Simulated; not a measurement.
CuCl:

```xyz
4
Lattice="3.9100 0.0000 0.0000 -1.9550 3.3862 0.0000 0.0000 0.0000 6.4200" Properties=species:S:1:pos:R:3 pbc="T T T"
Cu    1.9550    1.1287    3.2100
Cu    0.0000    2.2574    0.0000
Cl    1.9550    1.1287    5.6817
Cl    0.0000    2.2574    2.4717
```

```yaml
Program: an electronic-structure code
Task: relaxation of cell and atoms
Functional: revPBE
Dispersion: D4
Potentials_or_basis: built-in PAW
Cutoff: "420 eV (not typed: the program's choice for these potentials)"
k_mesh: 8 × 8 × 4
Occupations: fermi-dirac, width 0.05 eV
Spin: no spin polarisation
```

At the start: volume 21.25 Å³/atom.

How do energy, volume and symmetry change on relaxing?

It ends after 7 steps and the volume is 18.90 Å³/atom (-11.0 %); space group P6_3mc (No. 186, to 0.05 Å).

The path:
```
step  energy change (eV)  largest force (eV/Å)  volume (Å³)
   1              0.0000                0.0491        85.00
   2             -0.0942                0.0749        81.15
   3             -0.1450                0.0166        74.16
   4             -0.1594                0.0117        75.93
   5             -0.1623                0.0065        75.60
   6             -0.1625                0.0013        75.61
   7             -0.1581                0.0016        75.61
```

Final structure:
```
Cu Cl
1.0
     3.72197    0.00000    0.00000
    -1.86098    3.22332    0.00000
     0.00000    0.00000    6.30221
Cu Cl
2 2
Direct
  0.66667 0.33333 0.51206
  0.33333 0.66667 0.01206
  0.66667 0.33333 0.87294
  0.33333 0.66667 0.37294
```

Caveat: the plane-wave basis is chosen anew once the cell has moved, so the energies of steps on either side of that aren't comparable; the volume moved by -11 % from the deposited cell, more than functionals usually miss; the PAW data sets come from PBE, with cores solved anew for the run's functional, which leaves a small shift of forces and pressure.

Time and hardware: a run of the revPBE+D4 cell relaxation behind this (4 atoms in its input) took 32 s on one thread of Intel Xeon at 2.3 GHz, with a peak memory of 0.4 GiB. Command: `dft run input.yaml --threads 1 --pin off --max-ram 3584MiB --backend cpu --events-out ev --progress --plain --runs-dir out`. The host was shared, so the time is rough. The program was a development build.
